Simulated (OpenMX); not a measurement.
# MgS (Niningerite) (Fm-3m) in OpenMX: density of states with LDA-PW92

Aim: the density of states of MgS (Niningerite) with LDA-PW92.

Program: OpenMX 3.8.5. These are calculated values, not measurements. Logs are shortened: lines on timing, memory, paths and dates and some standing lists are left out, and cuts for length are marked.

## 1. Starting point

The structure is cubic, space group Fm-3m (No. 225). Conventional cell: a = 5.203 Å, b = 5.203 Å, c = 5.203 Å, α = 90.00°, β = 90.00°, γ = 90.00°. Around S (site symmetry m-3m) lie 6 Mg at 2.60 Å. Mg (site symmetry m-3m) has 6 S at 2.60 Å as nearest neighbours.

## 2. Density of states, LDA-PW92, collinear spin, random start

Input file run.py:

```python
from ase.io import read
from ase.calculators.openmx import OpenMX

atoms = read('POSCAR')

def calculator():
    omx = OpenMX(
        label='MgS',
        command='openmx',
        nohup=True,
        xc='LSDA-PW',
        kpts=(9, 9, 9),
        system_currentdirectory='./',
        data_path='./DFT_DATA13',
        level_of_fileout=0,
        definition_of_atomic_species=[['S', 'S7.0-s2p2d1f1', 'S_CA13'], ['Mg', 'Mg7.0-s3p2d1', 'Mg_CA13']],
        atoms_speciesandcoordinates_unit='Ang',
        atoms_speciesandcoordinates=[['1', 'S', '0', '0', '0', 2.865, 3.135], ['2', 'Mg', '0', '0', '0', 4.0, 4.0]],
        scf_spinpolarization='on',
        scf_electronictemperature=580.226,
        scf_energycutoff=500.0,
        scf_maxiter=100,
        scf_eigenvaluesolver='band',
        scf_mixing_type='rmm-diisk',
        scf_init_mixing_weight=0.05,
        scf_min_mixing_weight=0.001,
        scf_max_mixing_weight=0.3,
        scf_mixing_history=25,
        scf_mixing_startpulay=8,
        scf_criterion=1e-08,
        dos_fileout=True,
        dos_erange=(-25.0, 15.0),
        dos_kgrid=(12, 12, 12),
    )
    return omx

atoms.calc = calculator()
print('stress_eV_A3', atoms.get_stress().round(8).tolist())
print('forces_eV_A', atoms.get_forces().round(6).tolist())
print('energy_eV', round(atoms.get_potential_energy(), 6))
```

Input file POSCAR:

```
MgS
1.0
    0.0000000000      2.6016500000      2.6016500000
    2.6016500000      0.0000000000      2.6016500000
    2.6016500000      2.6016500000      0.0000000000
S Mg
1 1
Direct
    0.5000000000      0.5000000000      0.5000000000
    0.0000000000      0.0000000000      0.0000000000
```

Potentials or basis: OpenMX 2013 LDA set, S7.0-s2p2d1f1, Mg7.0-s3p2d1, grid cutoff 500 Ry.

Run with:

```
python run.py > run.log
DosMain MgS.Dos.val MgS.Dos.vec < dos.in
DosMain MgS.Dos.val MgS.Dos.vec < pdos.in
```

Log:

```text
Required cutoff energy (Ryd) for 3D-grids = 500.0000
      Used cutoff energy (Ryd) for 3D-grids = 489.9882, 489.9882, 489.9882
  Num. of grids of a-, b-, and c-axes = 40, 40, 40

  Num.Grid1.    40
  Num.Grid2.    40
  Num.Grid3.    40

  Cell_Volume =    237.669315029541 (Bohr^3)
  GridVol     =      0.003713583047 (Bohr^3)
  Cell vectors (bohr) of the grid cell (gtv)
    gtv_a =  0.000000000000,  0.122910140455,  0.122910140455
    gtv_b =  0.122910140455,  0.000000000000,  0.122910140455
    gtv_c =  0.122910140455,  0.122910140455,  0.000000000000
    |gtv_a| =  0.173821187584
    |gtv_b| =  0.173821187584
    |gtv_c| =  0.173821187584

***********************************************************

***********************************************************
                  SCF history at MD= 1
***********************************************************

   SCF=   1  NormRD=  1.000000000000  Uele= -13.543688923769
   SCF=   2  NormRD=  1.173654283625  Uele= -13.547954952499
   SCF=   3  NormRD=  1.134819714210  Uele= -13.549355064326
   SCF=   4  NormRD=  0.624805123299  Uele= -13.570609839370
   SCF=   5  NormRD=  0.392243514709  Uele= -13.591085730655
   SCF=   6  NormRD=  0.269299013486  Uele= -13.607239131130
   SCF=   7  NormRD=  0.192084540988  Uele= -13.619164005013
   SCF=   8  NormRD=  0.096757584477  Uele= -13.627718541990
   SCF=   9  NormRD=  0.016801473680  Uele= -13.647631418110
   SCF=  10  NormRD=  0.008137505799  Uele= -13.648362822441
   SCF=  11  NormRD=  0.001146950470  Uele= -13.647831823865
   SCF=  12  NormRD=  0.000631500914  Uele= -13.647850096476
   SCF=  13  NormRD=  0.000216485117  Uele= -13.647854211185
   SCF=  14  NormRD=  0.000070630684  Uele= -13.647853415053
   SCF=  15  NormRD=  0.000010683605  Uele= -13.647853149142
   SCF=  16  NormRD=  0.000001272772  Uele= -13.647853125469
   SCF=  17  NormRD=  0.000000047782  Uele= -13.647853122895

***********************************************************
        Total energy (Hartree) at MD = 1
***********************************************************

  Uele.        -13.647853122895

  Ukin.         42.406197939922
  UH0.        -504.647828242380
  UH1.           0.015197626222
  Una.         -27.889395025768
  Unl.         -16.648979956796
  Uxc0.         -5.685329682383
  Uxc1.         -5.685329683227
  Ucore.       468.062807612322
  Uhub.          0.000000000000
  Ucs.           0.000000000000
  Uzs.           0.000000000000
  Uzo.           0.000000000000
  Uef.           0.000000000000
  UvdW           0.000000000000
  Utot.        -50.072659412088

  Note:
[... 19 lines left out ...]
  (see also PRB 72, 045121(2005) for the energy contributions)

  Chemical potential (Hartree)      -0.180664062500

***********************************************************
           Eigenvalues (Hartree) of SCF KS-eq.
***********************************************************

   Chemical Potential (Hatree) =  -0.18066406250000
   Number of States            =  13.99999999999997
   Eigenvalues
              Up-spin           Down-spin

   kloop=0
   k1=  -0.44444 k2=  -0.44445 k3=  -0.44444

    1   -1.74840517594252  -1.74840517635910
    2   -1.74825110112635  -1.74825110154223
    3   -1.74825109685947  -1.74825109727536
    4   -0.64751020207725  -0.64751020342464
    5   -0.40588902569391  -0.40588902819392
    6   -0.25058517878742  -0.25058518033770
    7   -0.25058506138739  -0.25058506293766
    8   -0.05812147053225  -0.05812147376794
    9    0.02069232797354   0.02069232508179
   10    0.02069249827452   0.02069249538277
   11    0.13345044543792   0.13345044308612
   12    0.21149218071937   0.21149217706443
   13    0.27932964818336   0.27932964580786
   [... 21 higher levels ...]

   kloop=1
   k1=  -0.44444 k2=  -0.44445 k3=  -0.33333

    1   -1.74843388980560  -1.74843389022243
    2   -1.74830487972953  -1.74830488014566
    3   -1.74829266048956  -1.74829266090583
    4   -0.64853490983498  -0.64853491119618
    5   -0.39368898827004  -0.39368899070848
    6   -0.26685175797431  -0.26685175972540
    7   -0.25805963539152  -0.25805963701449
    8   -0.04038119534240  -0.04038119842459
    9    0.00167446992206   0.00167446702068
   10    0.04353028685144   0.04353028404990
   11    0.11931709672147   0.11931709429385
   12    0.19723011612510   0.19723011310930
   13    0.26677689210256   0.26677688882588
   [... 21 higher levels ...]

   [... 362 further k-points ...]

   kloop=364
   k1=   0.00000 k2=  -0.00000 k3=   0.00000

    1   -1.74838585210312  -1.74838585251943
    2   -1.74838584820822  -1.74838584862454
    3   -1.74838584700443  -1.74838584742075
    4   -0.69502789254667  -0.69502789424780
    5   -0.22957907726169  -0.22957907865237
    6   -0.22957907310549  -0.22957907449616
    7   -0.22957905853441  -0.22957905992509
    8   -0.09659671030534  -0.09659671310904
    9    0.05919477121165   0.05919476822033
   10    0.05919477590743   0.05919477291611
   11    0.05919477764468   0.05919477465336
   12    0.14897034399559   0.14897034166814
   13    0.14897036018551   0.14897035785806
   [... 21 higher levels ...]

***********************************************************
                   Mulliken populations
***********************************************************

  Total spin moment (muB)   0.000000000

                    Up spin      Down spin     Sum           Diff
      1    S      3.149080731  3.149080722   6.298161453   0.000000010
      2   Mg      3.850919269  3.850919278   7.701838547  -0.000000010

 Sum of MulP: up   =     7.00000 down          =     7.00000
              total=    14.00000 ideal(neutral)=    14.00000

  Decomposed Mulliken populations

    1    S          Up spin      Down spin     Sum           Diff
            multiple
  s           0    0.885391673  0.885391672   1.770783345   0.000000002
   sum over m      0.885391673  0.885391672   1.770783345   0.000000002
  s           1    0.005161482  0.005161482   0.010322964  -0.000000000
   sum over m      0.005161482  0.005161482   0.010322964  -0.000000000
   sum over m+mul  0.890553155  0.890553154   1.781106309   0.000000001
  px          0    0.748333049  0.748333045   1.496666094   0.000000004
  py          0    0.748333127  0.748333123   1.496666250   0.000000004
  pz          0    0.748333140  0.748333136   1.496666275   0.000000004
   sum over m      2.244999315  2.244999304   4.489998620   0.000000011
  px          1    0.004938316  0.004938317   0.009876633  -0.000000000
  py          1    0.004938354  0.004938354   0.009876708  -0.000000000
  pz          1    0.004938334  0.004938334   0.009876668  -0.000000000
   sum over m      0.014815004  0.014815004   0.029630008  -0.000000001
   sum over m+mul  2.259814319  2.259814309   4.519628628   0.000000010
  d3z^2-r^2   0    0.006138328  0.006138328   0.012276656  -0.000000000
  dx^2-y^2    0    0.006138346  0.006138346   0.012276692  -0.000000000
  dxy         0    0.006446743  0.006446743   0.012893485  -0.000000000
  dxz         0    0.006446747  0.006446747   0.012893494  -0.000000000
  dyz         0    0.006446755  0.006446755   0.012893511  -0.000000000
   sum over m      0.031616919  0.031616919   0.063233838  -0.000000000
   sum over m+mul  0.031616919  0.031616919   0.063233838  -0.000000000
  f5z^2-3r^2  0   -0.001853321 -0.001853321  -0.003706641  -0.000000000
  f5xz^2-xr^2 0   -0.005777371 -0.005777370  -0.011554741  -0.000000000
  f5yz^2-yr^2 0   -0.005777344 -0.005777343  -0.011554687  -0.000000000
  fzx^2-zy^2  0   -0.008131595 -0.008131595  -0.016263190  -0.000000000
  fxyz        0   -0.002948574 -0.002948573  -0.005897147  -0.000000000
  fx^3-3*xy^2 0   -0.004207733 -0.004207733  -0.008415465  -0.000000000
  f3yx^2-y^3  0   -0.004207725 -0.004207725  -0.008415451  -0.000000000
   sum over m     -0.032903662 -0.032903660  -0.065807322  -0.000000002
   sum over m+mul -0.032903662 -0.032903660  -0.065807322  -0.000000002

    2   Mg          Up spin      Down spin     Sum           Diff
            multiple
  s           0    0.212053348  0.212053351   0.424106699  -0.000000003
   sum over m      0.212053348  0.212053351   0.424106699  -0.000000003
  s           1    0.001040536  0.001040536   0.002081071   0.000000000
   sum over m      0.001040536  0.001040536   0.002081071   0.000000000
  s           2   -0.005222079 -0.005222078  -0.010444157  -0.000000000
   sum over m     -0.005222079 -0.005222078  -0.010444157  -0.000000000
   sum over m+mul  0.207871805  0.207871808   0.415743613  -0.000000003
  px          0    1.001321604  1.001321604   2.002643209  -0.000000000
  py          0    1.001321606  1.001321607   2.002643213  -0.000000000
  pz          0    1.001321577  1.001321577   2.002643154  -0.000000000
   sum over m      3.003964788  3.003964788   6.007929576  -0.000000000
  px          1    0.135564942  0.135564943   0.271129885  -0.000000001
  py          1    0.135564707  0.135564708   0.271129416  -0.000000001
  pz          1    0.135564669  0.135564670   0.271129339  -0.000000001
   sum over m      0.406694318  0.406694322   0.813388640  -0.000000004
   sum over m+mul  3.410659106  3.410659110   6.821318216  -0.000000004
  d3z^2-r^2   0    0.070858217  0.070858218   0.141716435  -0.000000000
  dx^2-y^2    0    0.070858084  0.070858085   0.141716169  -0.000000000
  dxy         0    0.030224008  0.030224008   0.060448016  -0.000000000
  dxz         0    0.030224016  0.030224017   0.060448033  -0.000000000
  dyz         0    0.030224033  0.030224034   0.060448067  -0.000000000
   sum over m      0.232388358  0.232388360   0.464776718  -0.000000002
   sum over m+mul  0.232388358  0.232388360   0.464776718  -0.000000002

***********************************************************
       xyz-coordinates (Ang) and forces (Hartree/Bohr)
***********************************************************

<coordinates.forces
  2
    1     S     2.60165   2.60165   2.60165  -0.000000000027 -0.000000000000 -0.000000000000
    2    Mg     0.00000   0.00000   0.00000   0.000000000027  0.000000000000 -0.000000000000
coordinates.forces>

***********************************************************
       Fractional coordinates of the final structure
***********************************************************

     1      S     0.50000000000000   0.50000000000000   0.50000000000000
     2     Mg     0.00000000000000   0.00000000000000   0.00000000000000
```

Wall time 2.3 min (1 thread of Arm Neoverse V1, shared host); peak memory 0.81 GiB.

What came out:

```
Free energy            : -1362.5465 eV
Pressure               : -2.9 GPa
Band gap on the k mesh : 2.66 eV, indirect (least direct gap 3.62 eV)
Net moment             : 0.00 μB per cell
Mulliken charges       : S -0.30; Mg +0.30 e
```

States per cell in windows of 0.5 eV (zero at the valence-band top; states under -8 eV left out):
```csv
from (eV),up,down,S1_p,Mg2_p,S1_d,Mg2_s,Mg2_d,S1_f
-8.0,0.00,0.00,0.00,0.00,0.00,0.00,0.00,0.00
-7.5,0.00,0.00,0.00,0.00,0.00,0.00,0.00,0.00
-7.0,0.00,0.00,0.00,0.00,0.00,0.00,0.00,0.00
-6.5,0.00,0.00,0.00,0.00,0.00,0.00,0.00,0.00
-6.0,0.00,0.00,0.00,0.00,0.00,0.00,0.00,0.00
-5.5,0.00,0.00,0.00,0.00,0.00,0.00,0.00,0.00
-5.0,0.06,0.06,0.08,0.00,0.00,0.03,0.01,0.00
-4.5,0.26,0.26,0.34,0.05,0.00,0.09,0.04,0.00
-4.0,0.45,0.45,0.58,0.14,0.01,0.11,0.05,0.01
-3.5,0.13,0.13,0.18,0.03,0.00,0.04,0.02,0.00
-3.0,0.27,0.27,0.38,0.09,0.01,0.03,0.03,0.01
-2.5,0.26,0.26,0.38,0.08,0.01,0.02,0.03,0.01
-2.0,0.41,0.41,0.62,0.11,0.01,0.03,0.05,0.01
-1.5,0.47,0.47,0.76,0.11,0.01,0.01,0.07,0.01
-1.0,0.53,0.53,0.90,0.06,0.01,0.00,0.10,0.01
-0.5,0.15,0.15,0.27,0.01,0.00,0.00,0.02,0.00
0.0,0.00,0.00,0.00,0.00,0.00,0.00,0.00,0.00
0.5,0.00,0.00,0.00,0.00,0.00,0.00,0.00,0.00
1.0,0.00,0.00,0.00,0.00,0.00,0.00,0.00,0.00
1.5,0.00,0.00,0.00,0.00,0.00,0.00,0.00,0.00
2.0,0.00,0.00,0.00,0.00,0.00,0.00,0.00,0.00
2.5,0.01,0.01,0.00,0.00,0.01,0.01,0.00,0.00
3.0,0.04,0.04,0.00,0.01,0.02,0.05,0.00,0.00
3.5,0.09,0.09,0.01,0.02,0.04,0.08,0.01,0.01
4.0,0.13,0.13,0.02,0.04,0.06,0.10,0.01,0.01
4.5,0.26,0.26,0.05,0.09,0.13,0.15,0.05,0.02
5.0,0.44,0.44,0.09,0.20,0.21,0.16,0.09,0.04
5.5,0.21,0.21,0.04,0.07,0.11,0.05,0.10,0.03
6.0,0.31,0.31,0.07,0.14,0.18,0.04,0.11,0.05
6.5,0.35,0.35,0.09,0.17,0.20,0.04,0.11,0.06
7.0,0.31,0.31,0.07,0.17,0.20,0.02,0.10,0.05
7.5,0.40,0.40,0.08,0.28,0.26,0.01,0.08,0.08
```

Caveat: Mulliken charges move with the basis; an odd mesh through Γ misses points on the zone boundary, where band edges often lie; the basis of atomic orbitals isn't converged, which shifts pressures, moduli and gaps.
